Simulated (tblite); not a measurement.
# WSe2 at GFN2-xTB (tblite): moving one setting at a time

Aim: start from a run with usual settings and see what each changed setting does to the results.

Method: GFN2-xTB (tblite), atoms fixed, no spin polarisation, in tblite 0.8.0.

**1. The starting structure**

The structure is hexagonal, space group P-6m2 (No. 187). The conventional cell has a = 3.297 Å, b = 3.297 Å, c = 7.184 Å, α = 90.00°, β = 90.00°, γ = 120.00°. W (site symmetry -6m2) has 6 Se at 2.53 Å as nearest neighbours. Se (site symmetry 3m) has 3 W at 2.53 Å as nearest neighbours.

As a file:

```cif
data_structure
_symmetry_space_group_name_H-M 'P 1'
_symmetry_Int_Tables_number 1
_cell_length_a 3.2972
_cell_length_b 3.2972
_cell_length_c 7.1843
_cell_angle_alpha 90.000
_cell_angle_beta 90.000
_cell_angle_gamma 120.000
_cell_volume 67.64
loop_
_atom_site_label
_atom_site_type_symbol
_atom_site_fract_x
_atom_site_fract_y
_atom_site_fract_z
_atom_site_occupancy
W1 W 0.00000 0.00000 0.00000 1
Se1 Se 0.33333 0.66667 0.23192 1
Se2 Se 0.33333 0.66667 0.76808 1
```

The structure type (database structure) is imposed and need not be the compound's stable one.

**2. The reference run**

File run.py:

```python
import json
from ase import Atoms
from ase.build import make_supercell
from ase.units import Bohr, GPa, Hartree
from tblite.interface import Calculator

atoms = Atoms(['W', 'Se', 'Se'],
              cell=[[3.29721288, 0.0, 0.0], [-1.64860644, 2.85547012, 0.0], [0.0, 0.0, 7.18426801]],
              scaled_positions=[[0.0, 0.0, 0.0], [0.333333333, 0.666666667, 0.231918093], [0.333333333, 0.666666667, 0.768081907]],
              pbc=True)
cluster = make_supercell(atoms, [[3, 0, 0], [0, 3, 0], [0, 0, 2]])
calc = Calculator('GFN2-xTB', cluster.numbers, cluster.positions / Bohr, lattice=cluster.cell[:] / Bohr, periodic=cluster.pbc)
calc.set('temperature', 0.02 / Hartree)
calc.set('max-iter', 150)
res = calc.singlepoint()
levels = res.get('orbital-energies') * Hartree
nv = round(res.get('orbital-occupations').sum() / 2)
cells = len(cluster) // len(atoms)
out = {'energy_per_cell': res.get('energy') * Hartree / cells, 'homo': levels[nv - 1], 'lumo': levels[nv],
       'stress': (-res.get('virial') * Hartree / cluster.get_volume() / GPa).tolist(), 'charges': res.get('charges')[:len(atoms)].tolist(), 'electrons': 2 * nv / cells}
json.dump(out, open('results.json', 'w'))
for key, value in out.items():
    print(key, value)
```

Launch:

```console
$ python run.py
```

Standard output:

```text
------------------------------------------------------------
  cycle        total energy    energy error   density error
------------------------------------------------------------
      1     -159.0027720738  -1.5950572E+02   6.3458206E-01
      2     -70.54583631414   8.8456936E+01   3.5335070E+00
      3     -157.4916820779  -8.6945846E+01   2.2533855E-01
      4     -154.7764252579   2.7152568E+00   3.8443638E-01
      5     -162.3342895049  -7.5578642E+00   1.2878686E-01
      6     -162.5057151515  -1.7142565E-01   1.9856547E-02
      7     -162.5189747676  -1.3259616E-02   1.1330954E-02
      8     -162.5132528306   5.7219370E-03   2.7660775E-02
      9     -162.5181654458  -4.9126152E-03   8.9076227E-03
     10     -162.5188289434  -6.6349753E-04   6.8017632E-03
     11     -162.5191210102  -2.9206684E-04   6.3904255E-03
     12     -162.5195921323  -4.7112208E-04   5.6815174E-03
     13     -162.5206172506  -1.0251183E-03   4.6041144E-03
     14     -162.5210375861  -4.2033554E-04   3.8077955E-03
     15     -162.5214341125  -3.9652636E-04   3.2282620E-03
     16     -162.5220940242  -6.5991171E-04   1.2905755E-03
     17     -162.5221410974  -4.7073175E-05   4.4256865E-04
     18     -162.5221416332  -5.3583614E-07   6.3127115E-04
     19     -162.5221440364  -2.4031568E-06   1.0929276E-04
     20     -162.5221445832  -5.4684423E-07   1.0325924E-04
     21     -162.5221446250  -4.1766981E-08   4.4028814E-05
     22     -162.5221446686  -4.3591456E-08   9.1940906E-05
     23     -162.5221447625  -9.3957226E-08   2.6684944E-05
     24     -162.5221447682  -5.6631393E-09   2.3544565E-05
     25     -162.5221447739  -5.7438569E-09   2.4703307E-05
     26     -162.5221447835  -9.5659800E-09   6.3799771E-06
------------------------------------------------------------

 total:                                   4.395 sec
energy_per_cell -245.69182328955483
homo -9.492930095420242
lumo -8.408519312045266
stress [[2.3632802244001225, 1.5483764422594938e-06, -1.9408301975316334e-09], [1.548376442317072e-06, 2.363209904480083, -1.2238123653205526e-09], [-1.9408302411863652e-09, -1.2238122706660408e-09, -1.3476683738660913]]
charges [0.008505833272902774, -0.004251866080970522, -0.00425186631022937]
electrons 18.0
```

Wall time 4.9 s (1 thread of Arm Neoverse V2, shared host); peak memory 0.12 GiB.

Gap 1.08 eV; pressure 1.1 GPa. The 54 atoms of the cluster fold only a few k-points onto the zone centre, so gap and energy may not be converged in the cluster's size.

**3. Change: accuracy = 10.0**

run.py: that of step 2 with these lines changed.

```diff
@@ -14,2 +14,3 @@
 calc.set('max-iter', 150)
+calc.set('accuracy', 10.0)
 res = calc.singlepoint()
```

Launch:

```console
$ python run.py
```

Standard output:

```text
------------------------------------------------------------
  cycle        total energy    energy error   density error
------------------------------------------------------------
      1     -159.0027748670  -1.5950572E+02   6.3458171E-01
      2     -70.54591535310   8.8456860E+01   3.5335051E+00
      3     -157.4916768210  -8.6945761E+01   2.2533889E-01
      4     -154.7764465684   2.7152303E+00   3.8443555E-01
      5     -162.3342916942  -7.5578451E+00   1.2878610E-01
      6     -162.5057152576  -1.7142356E-01   1.9856444E-02
      7     -162.5189746778  -1.3259420E-02   1.1331012E-02
      8     -162.5132528015   5.7218763E-03   2.7660675E-02
      9     -162.5181653786  -4.9125771E-03   8.9075838E-03
     10     -162.5188288738  -6.6349521E-04   6.8017501E-03
     11     -162.5191209400  -2.9206623E-04   6.3904142E-03
     12     -162.5195920583  -4.7111830E-04   5.6815105E-03
     13     -162.5206171766  -1.0251183E-03   4.6041091E-03
     14     -162.5210375154  -4.2033878E-04   3.8077831E-03
     15     -162.5214340406  -3.9652520E-04   3.2282506E-03
     16     -162.5220939459  -6.5990531E-04   1.2905664E-03
     17     -162.5221410184  -4.7072498E-05   4.4256856E-04
     18     -162.5221415540  -5.3557386E-07   6.3130256E-04
     19     -162.5221439574  -2.4034371E-06   1.0929089E-04
------------------------------------------------------------

 total:                                   3.491 sec
energy_per_cell -245.69182204071436
homo -9.492848561806564
lumo -8.40845928286297
stress [[2.3635422188963404, -3.271058419433455e-06, 3.0957738965526536e-09], [-3.2710584195338564e-06, 2.3635357564487007, -2.558964186198714e-09], [3.095773943392399e-09, -2.558964367577087e-09, -1.3478567366209286]]
charges [0.008671554093525713, -0.004588973721348609, -0.004525054282251431]
electrons 18.0
```

It took 4 s on 1 thread of Arm Neoverse V2, shared host; peak memory 0.12 GiB.

Against the reference run the gap moves by 0.00 eV and the energy by 0.0 meV/atom.

**4. Change: temperature = 0.1**

run.py: that of step 3 with these lines changed.

```diff
@@ -12,5 +12,4 @@
 calc = Calculator('GFN2-xTB', cluster.numbers, cluster.positions / Bohr, lattice=cluster.cell[:] / Bohr, periodic=cluster.pbc)
-calc.set('temperature', 0.02 / Hartree)
+calc.set('temperature', 0.1 / Hartree)
 calc.set('max-iter', 150)
-calc.set('accuracy', 10.0)
 res = calc.singlepoint()
```

Launch:

```console
$ python run.py
```

Standard output:

```text
------------------------------------------------------------
  cycle        total energy    energy error   density error
------------------------------------------------------------
      1     -158.9892263751  -1.5949218E+02   6.3614275E-01
      2     -70.63120344029   8.8358023E+01   3.5388779E+00
      3     -157.5091916844  -8.6877988E+01   2.2315448E-01
      4     -154.9098519640   2.5993397E+00   3.8452511E-01
      5     -162.3308765147  -7.4210246E+00   1.3631274E-01
      6     -162.4986588046  -1.6778229E-01   1.7637340E-02
      7     -162.5195835990  -2.0924794E-02   1.0436415E-02
      8     -162.5132138454   6.3697536E-03   2.8382246E-02
      9     -162.5183887458  -5.1749003E-03   8.5576044E-03
     10     -162.5188397203  -4.5097452E-04   7.2469390E-03
     11     -162.5191387709  -2.9905062E-04   6.6947937E-03
     12     -162.5203696881  -1.2309172E-03   5.2936174E-03
     13     -162.5209263546  -5.5666650E-04   4.4857903E-03
     14     -162.5213490338  -4.2267913E-04   3.7744119E-03
     15     -162.5218425133  -4.9347952E-04   3.0697462E-03
     16     -162.5223997700  -5.5725671E-04   4.2265642E-04
     17     -162.5224011272  -1.3571764E-06   3.8329558E-04
     18     -162.5224008614   2.6571121E-07   3.8574412E-04
     19     -162.5224017350  -8.7359189E-07   1.8855339E-04
     20     -162.5224030256  -1.2905745E-06   7.5780688E-05
     21     -162.5224030762  -5.0624806E-08   5.8784160E-05
     22     -162.5224032047  -1.2847812E-07   8.2944947E-05
     23     -162.5224032677  -6.3034662E-08   2.3433779E-05
     24     -162.5224032636   4.1157762E-09   2.3593014E-05
     25     -162.5224032687  -5.0268625E-09   2.3636392E-05
     26     -162.5224032777  -9.0937533E-09   5.5450417E-06
------------------------------------------------------------

 total:                                   4.415 sec
energy_per_cell -245.69221406659437
homo -9.492902525852552
lumo -8.408424442776134
stress [[2.3893257229152827, 1.7231743357499958e-06, -6.622333545277996e-10], [1.7231743357171619e-06, 2.3892591163903045, -1.4848770587802886e-09], [-6.622333566597623e-10, -1.4848770506297279e-09, -1.3533749663040704]]
charges [0.008572104845299022, -0.004282786124926517, -0.004283399384884215]
electrons 18.0
```

Wall time 4.9 s (1 thread of Arm Neoverse V2, shared host); peak memory 0.12 GiB.

Against the reference run the gap moves by 0.00 eV and the energy by -0.1 meV/atom.

**5. Change: method = IPEA1-xTB**

run.py: that of step 4 with these lines changed.

```diff
@@ -11,4 +11,4 @@
 cluster = make_supercell(atoms, [[3, 0, 0], [0, 3, 0], [0, 0, 2]])
-calc = Calculator('GFN2-xTB', cluster.numbers, cluster.positions / Bohr, lattice=cluster.cell[:] / Bohr, periodic=cluster.pbc)
-calc.set('temperature', 0.1 / Hartree)
+calc = Calculator('IPEA1-xTB', cluster.numbers, cluster.positions / Bohr, lattice=cluster.cell[:] / Bohr, periodic=cluster.pbc)
+calc.set('temperature', 0.02 / Hartree)
 calc.set('max-iter', 150)
```

Launch:

```console
$ python run.py
```

Standard output:

```text
------------------------------------------------------------
  cycle        total energy    energy error   density error
------------------------------------------------------------
      1     -166.5246521689  -1.6639219E+02   7.5710900E-01
      2     -162.0878963447   4.4367558E+00   8.1409877E-01
      3     -169.1977228588  -7.1098265E+00   3.4409155E-01
      4     -169.3808850786  -1.8316222E-01   2.8843747E-02
      5     -169.3881717635  -7.2866849E-03   1.4163584E-02
      6     -169.3900460563  -1.8742928E-03   7.8410822E-05
      7     -169.3900459877   6.8653179E-08   9.4898920E-05
      8     -169.3900460640  -7.6304531E-08   6.0367346E-06
------------------------------------------------------------

 total:                                   2.004 sec
energy_per_cell -256.0743295629211
homo -10.466031477455882
lumo -7.093060199942958
stress [[2.0398445335770727, -2.594279590639937e-08, -1.2446252707649147e-14], [-2.5942795879718483e-08, 2.0398442230060585, -6.206010899631881e-14], [-1.2367894267806478e-14, -6.203222084140527e-14, -1.8345464550516313]]
charges [0.30781216288116087, -0.15390608142668355, -0.15390608142386114]
electrons 18.0
```

Run time: 2.5 s. Hardware: 1 thread of Arm Neoverse V2, shared host; peak memory 0.13 GiB.

Totals of another method or basis aren't compared here.

**6. Change: charge = 2.0**

run.py: that of step 5 with these lines changed.

```diff
@@ -11,3 +11,3 @@
 cluster = make_supercell(atoms, [[3, 0, 0], [0, 3, 0], [0, 0, 2]])
-calc = Calculator('IPEA1-xTB', cluster.numbers, cluster.positions / Bohr, lattice=cluster.cell[:] / Bohr, periodic=cluster.pbc)
+calc = Calculator('GFN2-xTB', cluster.numbers, cluster.positions / Bohr, lattice=cluster.cell[:] / Bohr, charge=2.0, periodic=cluster.pbc)
 calc.set('temperature', 0.02 / Hartree)
```

Launch:

```console
$ python run.py
```

Standard output:

```text
------------------------------------------------------------
  cycle        total energy    energy error   density error
------------------------------------------------------------
      1     -157.5430711145  -1.5804602E+02   6.0469265E-01
      2     -72.26772005233   8.5275351E+01   2.9524433E+00
      3     -160.2054925143  -8.7937772E+01   1.6946788E-01
      4     -146.8442006618   1.3361292E+01   4.8125288E-01
      5     -161.4397898340  -1.4595589E+01   1.7435901E-01
      6     -161.6800793829  -2.4028955E-01   2.5676622E-02
      7     -161.6302164126   4.9862970E-02   5.1913143E-02
      8     -161.7412427577  -1.1102635E-01   1.4833119E-02
      9     -161.7417254890  -4.8273127E-04   1.9007255E-02
     10     -161.6980786902   4.3646799E-02   1.8065473E-02
     11     -161.7428395931  -4.4760903E-02   4.7016463E-03
     12     -161.7421184694   7.2112372E-04   4.5938483E-03
     13     -161.7439647820  -1.8463126E-03   1.4141058E-03
     14     -161.7440240309  -5.9248816E-05   1.3515146E-03
     15     -161.7440058157   1.8215114E-05   1.3698520E-03
     16     -161.7440047449   1.0707929E-06   1.3899054E-03
     17     -161.7440106831  -5.9381971E-06   1.3454708E-03
     18     -161.7440968882  -8.6205035E-05   1.1188556E-03
     19     -161.7441346693  -3.7781077E-05   8.0033837E-04
     20     -161.7441502311  -1.5561852E-05   6.5483869E-04
     21     -161.7441759524  -2.5721265E-05   1.6955853E-04
     22     -161.7441763735  -4.2114644E-07   1.4519476E-04
     23     -161.7441775340  -1.1604746E-06   1.3535486E-04
     24     -161.7441778239  -2.8988489E-07   2.9683061E-05
     25     -161.7441778417  -1.7863243E-08   2.3596789E-05
     26     -161.7441778488  -7.0646138E-09   2.1355927E-05
     27     -161.7441778522  -3.3543586E-09   2.0008972E-05
     28     -161.7441778505   1.6237891E-09   2.1451618E-05
     29     -161.7441778601  -9.5684527E-09   1.8656646E-05
------------------------------------------------------------

 total:                                   4.532 sec
energy_per_cell -244.51573671918425
homo -11.892033531931837
lumo -11.67753247748087
stress [[2.35214404337855, 1.1334796872011926e-05, 5.421034781119786e-07], [1.1334796871934473e-05, 2.352157191260328, -3.2896062489211245e-07], [5.421034780867741e-07, -3.2896062481641344e-07, -2.641622109974255]]
charges [0.05515561125892865, 0.02797455146631822, 0.027956096363357164]
electrons 17.88888888888889
```

Wall time 5 s (1 thread of Arm Neoverse V2, shared host); peak memory 0.12 GiB.

A charged periodic cell is another system, so nothing is compared.

**7. Change: cluster = 1x1x1**

run.py: that of step 6 with these lines changed.

```diff
@@ -10,4 +10,4 @@
               pbc=True)
-cluster = make_supercell(atoms, [[3, 0, 0], [0, 3, 0], [0, 0, 2]])
-calc = Calculator('GFN2-xTB', cluster.numbers, cluster.positions / Bohr, lattice=cluster.cell[:] / Bohr, charge=2.0, periodic=cluster.pbc)
+cluster = make_supercell(atoms, [[1, 0, 0], [0, 1, 0], [0, 0, 1]])
+calc = Calculator('GFN2-xTB', cluster.numbers, cluster.positions / Bohr, lattice=cluster.cell[:] / Bohr, periodic=cluster.pbc)
 calc.set('temperature', 0.02 / Hartree)
```

Launch:

```console
$ python run.py
```

Standard output:

```text
------------------------------------------------------------
  cycle        total energy    energy error   density error
------------------------------------------------------------
      1     -7.049095102024  -7.0770368E+00   9.6213741E-01
      2      17.11637732433   2.4165472E+01   2.2525111E+00
      3     -1.577226182015  -1.8693604E+01   9.4339247E-01
      4     -7.602896947147  -6.0256708E+00   6.2052128E-01
      5     -3.055292219816   4.5476047E+00   1.1608587E+00
      6     -8.786999344157  -5.7317071E+00   1.2786750E-01
      7     -8.769380858450   1.7618486E-02   2.5943597E-01
      8     -8.797908044030  -2.8527186E-02   2.3164777E-01
      9     -8.814940481976  -1.7032438E-02   8.1036686E-02
     10     -8.821373455327  -6.4329734E-03   6.3932285E-02
     11     -8.821610220499  -2.3676517E-04   5.7596614E-02
     12     -8.821828709367  -2.1848887E-04   4.7688928E-02
     13     -8.821979151838  -1.5044247E-04   3.1177365E-02
     14     -8.822044821141  -6.5669304E-05   2.2617484E-02
     15     -8.822713968439  -6.6914730E-04   7.3029883E-03
     16     -8.822748038870  -3.4070431E-05   7.3817382E-03
     17     -8.822831850404  -8.3811534E-05   2.2496111E-03
     18     -8.822832884515  -1.0341109E-06   2.1253493E-03
     19     -8.822833948197  -1.0636817E-06   1.4008828E-03
     20     -8.822832869292   1.0789052E-06   1.9090999E-03
     21     -8.822835995248  -3.1259565E-06   6.6503646E-04
     22     -8.822836093216  -9.7968101E-08   4.2070679E-04
     23     -8.822836146079  -5.2862861E-08   1.7682090E-04
     24     -8.822836165789  -1.9710013E-08   1.9329004E-05
------------------------------------------------------------

 total:                                   0.258 sec
energy_per_cell -240.08160073703598
homo -9.958338944552052
lumo -8.848636657896225
stress [[31.77240505868484, -0.00018843504524221607, -9.077437071633452e-07], [-0.0001884350452444536, 31.77219743261847, -3.8369019058890925e-06], [-9.07743707097054e-07, -3.8369019063511235e-06, 32.45640133475092]]
charges [-0.21198388069632546, 0.10600204849393825, 0.10598183220059168]
electrons 18.0
```

Wall time 0.72 s (1 thread of Arm Neoverse V2, shared host); peak memory 0.092 GiB.

Against the reference run the gap moves by +0.03 eV and the energy by +1870.1 meV/atom. One cell at the zone centre alone can't describe the crystal.

**8. Change: cluster = 4x4x3**

run.py: that of step 7 with these lines changed.

```diff
@@ -10,3 +10,3 @@
               pbc=True)
-cluster = make_supercell(atoms, [[1, 0, 0], [0, 1, 0], [0, 0, 1]])
+cluster = make_supercell(atoms, [[4, 0, 0], [0, 4, 0], [0, 0, 3]])
 calc = Calculator('GFN2-xTB', cluster.numbers, cluster.positions / Bohr, lattice=cluster.cell[:] / Bohr, periodic=cluster.pbc)
```

Launch:

```console
$ python run.py
```

Standard output:

```text
------------------------------------------------------------
  cycle        total energy    energy error   density error
------------------------------------------------------------
      1     -423.0169523334  -4.2435815E+02   7.5401737E-01
      2     -96.57482104761   3.2644213E+02   4.3990978E+00
      3     -407.7251275924  -3.1115031E+02   3.5544429E-01
      4     -395.9874624670   1.1737665E+01   4.5653923E-01
      5     -433.7552697512  -3.7767807E+01   1.1077205E-01
      6     -432.2357945335   1.5194752E+00   1.1776161E-01
      7     -433.4354764256  -1.1996819E+00   7.2549528E-02
      8     -433.7166781612  -2.8120174E-01   3.0739734E-02
      9     -433.8005285934  -8.3850432E-02   2.8873714E-02
     10     -433.8922661050  -9.1737512E-02   2.2581000E-02
     11     -433.9094644223  -1.7198317E-02   2.0881491E-02
     12     -433.9243581165  -1.4893694E-02   1.8811370E-02
     13     -433.9507175406  -2.6359424E-02   1.6700120E-02
     14     -433.9763231044  -2.5605564E-02   7.8712105E-03
     15     -433.9799787328  -3.6556284E-03   5.7313446E-03
     16     -433.9851250689  -5.1463361E-03   4.1519486E-03
     17     -433.9876013418  -2.4762729E-03   2.3914123E-03
     18     -433.9879221939  -3.2085204E-04   1.8042700E-03
     19     -433.9885277752  -6.0558128E-04   1.4614931E-03
     20     -433.9886879748  -1.6019967E-04   1.1389322E-03
     21     -433.9887508846  -6.2909769E-05   5.1927700E-04
     22     -433.9887707567  -1.9872148E-05   1.6178920E-04
     23     -433.9887715326  -7.7590755E-07   1.4810570E-04
     24     -433.9887723232  -7.9053399E-07   1.7039788E-04
     25     -433.9887744360  -2.1128446E-06   3.9182775E-05
     26     -433.9887744746  -3.8558483E-08   3.0735572E-05
     27     -433.9887745829  -1.0829359E-07   3.3759081E-05
     28     -433.9887746148  -3.1910417E-08   1.5542177E-05
------------------------------------------------------------

 total:                                  28.137 sec
energy_per_cell -246.0299182559412
homo -9.600120143716842
lumo -8.459658756592445
stress [[3.99280824396661, -2.2342586341506368e-05, -5.4197179109341637e-08], [-2.2342586341220657e-05, 3.992748551062823, -2.161683010250206e-07], [-5.419717917234966e-08, -2.1616830113526837e-07, -0.6360477465912922]]
charges [0.1208893234213666, -0.06046770877053176, -0.060460660388935716]
electrons 18.0
```

It took 29 s on 1 thread of Arm Neoverse V2, shared host; peak memory 0.32 GiB.

Against the reference run the gap moves by +0.06 eV and the energy by -112.7 meV/atom. Another cluster folds other k-points onto the zone centre, and changes which images the real-space sums reach.

**9. Results**

| change | ends | gap (eV) | energy (meV/atom) | pressure (GPa) | time |
| --- | --- | --- | --- | --- | --- |
| none | converged | 1.08 | 0 | 1.1 | 4.9 s |
| accuracy = 10.0 | converged | 0.00 | 0.0 | 0.0 | 4 s |
| temperature = 0.1 | converged | 0.00 | -0.1 | 0.0 | 4.9 s |
| method = IPEA1-xTB | converged | +2.29 | – | -0.4 | 2.5 s |
| charge = 2.0 | converged | – | – | – | 5 s |
| cluster = 1x1x1 | converged | +0.03 | +1870.1 | +30.9 | 0.72 s |
| cluster = 4x4x3 | converged | +0.06 | -112.7 | +1.3 | 29 s |

The first row holds values, the others changes from it. Keys are the program's: temperature in eV (tblite) or K (CP2K), cutoffs in Ry, CUTOFP in Å. Among the numerical settings, cluster = 1x1x1 moves the energy most (+1870.1 meV/atom). The changed runs test settings; they are no properties of the crystal.
